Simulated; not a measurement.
# InTe: what relativity and spin–orbit coupling change

```
In Te
1.0
     3.61000    0.00000    0.00000
     0.00000    3.61000    0.00000
     0.00000    0.00000    3.61000
In Te
1 1
Direct
  0.00000 0.00000 0.00000
  0.50000 0.50000 0.50000
```

Atom numbers follow the list: In1, Te2.

The conventional cell has a = 3.610 Å, b = 3.610 Å, c = 3.610 Å, α = 90.00°, β = 90.00°, γ = 90.00°. In (atom 1) has 8 Te at 3.13 Å as nearest neighbours. Around Te (atom 2) lie 8 In at 3.13 Å.

The geometry is COD entry 1537671, unchecked; take it as a test cell.

One fixed cell is solved with PBE by all-electron LAPW under different relativistic treatments. Pressure is positive in compression.

Numerical set-up: a Γ-centred 10×10×10 k mesh, Fermi–Dirac smearing of 0.05 eV, basis error target 1 meV/atom, no spin polarisation.

```tsv
setting	P (GPa)
scalar-relativistic	14.01
non-relativistic	14.31
with spin–orbit coupling	14.17
scalar-relativistic, inner shells corrected to Dirac	14.02
```

Time and hardware: 4 timed runs behind this (inputs of 2 atoms) took 17 s to 2.7 min of wall time each, on one thread of Arm Neoverse V1 or Intel Xeon Platinum 8375C (Ice Lake). The hosts were shared, and the program was a development build.
